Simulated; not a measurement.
# ³⁷Cl NMR of the central transition in NaH₄ClO₂

Cell: a Materials Project structure (computed, not necessarily an observed phase).

Space group P2_1/c (No. 14); a = 6.4617, b = 10.1851, c = 6.6038 Å, β = 114.80°.

| site | Wyckoff | site symmetry | x | y | z |
| --- | --- | --- | --- | --- | --- |
| Na | 4e | 1 | 0.0277 | 0.8318 | 0.4546 |
| H5 | 4e | 1 | 0.7760 | 0.5905 | 0.2215 |
| H9 | 4e | 1 | 0.6373 | 0.7021 | 0.0645 |
| H13 | 4e | 1 | 0.3814 | 0.4763 | 0.2486 |
| H17 | 4e | 1 | 0.2533 | 0.5392 | 0.3818 |
| Cl | 4e | 1 | 0.2950 | 0.8854 | 0.2091 |
| O25 | 4e | 1 | 0.7918 | 0.6804 | 0.1729 |
| O29 | 4e | 1 | 0.2311 | 0.5089 | 0.2320 |

One atom of each set is listed.

Computed with an electronic-structure code: DFT, r2SCAN, plane waves and PAW, scalar-relativistic, 500 eV cutoff, Γ-centred 4×3×4 k-points, Fermi–Dirac smearing 0.02 eV.

³⁷Cl has I = 3/2 and Q = -63.93 mb (Pyykkö 2018); at 7.05 T its Larmor frequency is ν₀ = 24.5 MHz. Only the quadrupole interaction is simulated: positions count from each site's isotropic chemical shift, and shift anisotropy, dipolar and J coupling are left out.

**Question.** Simulate the second-order pattern (static powder, Gaussian broadening 3 kHz) of site Cl (2 Na at 2.87 Å; also 4 H at 2.20–2.62 Å).

**Answer.** The calculation gives C_Q = -2.37 MHz and η = 0.55, so ν_Q = 1.19 MHz and the centre of gravity lies at -258 ppm (-6.32 kHz).

(offset (kHz), height): (-32.59, 1), (-31.29, 4), (-29.99, 16), (-28.69, 32), (-27.40, 40), (-26.10, 43), (-24.80, 45), (-23.51, 46), (-22.21, 48), (-20.91, 50), (-19.62, 52), (-18.32, 54), (-17.02, 57), (-15.72, 60), (-14.43, 64), (-13.13, 69), (-11.83, 76), (-10.54, 87), (-9.24, 98), (-7.94, 100), (-6.65, 91), (-5.35, 83), (-4.05, 79), (-2.75, 76), (-1.46, 76), (-0.16, 75), (1.14, 72), (2.43, 70), (3.73, 75), (5.03, 89), (6.32, 97), (7.62, 82), (8.92, 59), (10.22, 47), (11.51, 42), (12.81, 38), (14.11, 29), (15.40, 15), (16.70, 4), (18.00, 0)

The largest force is 0.5 eV/Å, so the atoms aren't at the calculated equilibrium and relaxing them would move these values.

The run took 2.8 min of wall time (2.8 min of CPU time) and 1.6 GiB at its peak, on 1 thread of Arm Neoverse V1 (aarch64; 8 cores open to the job, memory cap 2.5 GiB, no GPU), a shared host with a load of 0.8 a core.
